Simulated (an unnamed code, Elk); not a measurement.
Bi: Fourier components of the all-electron density

```yaml
crystal:
  lattice:
    - [2.27300, 1.31232, 3.95400]
    - [-2.27300, 1.31232, 3.95400]
    - [0.00000, -2.62463, 3.95400]
  atoms:
    - { symbol: Bi, position: [0.23389, 0.23389, 0.23389] }
    - { symbol: Bi, position: [0.76611, 0.76611, 0.76611] }
```

Atom numbers follow the list: Bi1, Bi2.

The cell is a measured one (Crystallography Open Database entry 9009658); the temperature and pressure of the measurement aren't taken into account, and nothing was relaxed.

Spin–orbit coupling is left out, though it moves levels of the heavy atoms by tenths of an eV or more.

These are results of Elk 11.2.3 with local patches, DFT, PBE, all-electron APW+lo, Dirac cores, scalar-relativistic bands, not measurements.

The runs use a Γ-centred 8×8×8 k mesh, Fermi–Dirac smearing of 0.0544 eV, R·Kmax = 8 on the mean sphere radius, lmax = 10, no spin polarisation; the unnamed code's LAPW agrees with Elk's plain run of this crystal in finding no gap (where the two part, Elk's levels and gaps are left out).

|F| is in electrons for the cell listed above (2 atoms), for atoms at rest (no thermal factor, no anomalous dispersion); h k l refer to that cell's reciprocal vectors, one member of each set of equal d and |F|.

(1) List the first reflections with d and |F|.

(2) What is F(000)?

Answers

(1) 
| h k l | count | d (Å) | sin θ/λ (1/Å) | F modulus (e) |
| --- | --- | --- | --- | --- |
| 1 1 1 | 2 | 3.9540 | 0.126 | 45.65 |
| 1 0 0 | 6 | 3.7365 | 0.134 | 15.31 |
| 0 1 1 | 6 | 3.2801 | 0.152 | 145.23 |
| 2 1 1 | 6 | 2.3687 | 0.211 | 127.27 |
| 1 -1 0 | 6 | 2.2730 | 0.220 | 137.03 |
| 1 2 2 | 6 | 2.0320 | 0.246 | 64.40 |
| 2 2 2 | 2 | 1.9770 | 0.253 | 108.24 |
| 1 2 0 | 12 | 1.9706 | 0.254 | 39.32 |
| 1 1 -1 | 6 | 1.9419 | 0.257 | 13.15 |
| 2 0 0 | 6 | 1.8683 | 0.268 | 126.92 |
| 2 2 0 | 6 | 1.6400 | 0.305 | 114.21 |
| 3 2 2 | 6 | 1.5565 | 0.321 | 79.21 |
| 3 1 1 | 6 | 1.5149 | 0.330 | 58.39 |
| 2 1 3 | 12 | 1.4917 | 0.335 | 98.41 |
| 0 2 -1 | 12 | 1.4765 | 0.339 | 12.06 |
| 1 -2 -1 | 12 | 1.4433 | 0.346 | 115.84 |
| 2 3 3 | 6 | 1.3876 | 0.360 | 80.23 |
| 3 1 0 | 12 | 1.3300 | 0.376 | 105.00 |
| 3 3 3 | 2 | 1.3180 | 0.379 | 89.90 |
| 1 1 -2 | 6 | 1.3123 | 0.381 | 113.58 |

(2) The number of electrons in the cell, 166.

Wall-clock times with 2 atoms in the input: unnamed code, 51 s on one thread (processor not recorded). Time covers all that its run computed. Some hosts were shared, so the times are rough. The unnamed code was a development build.
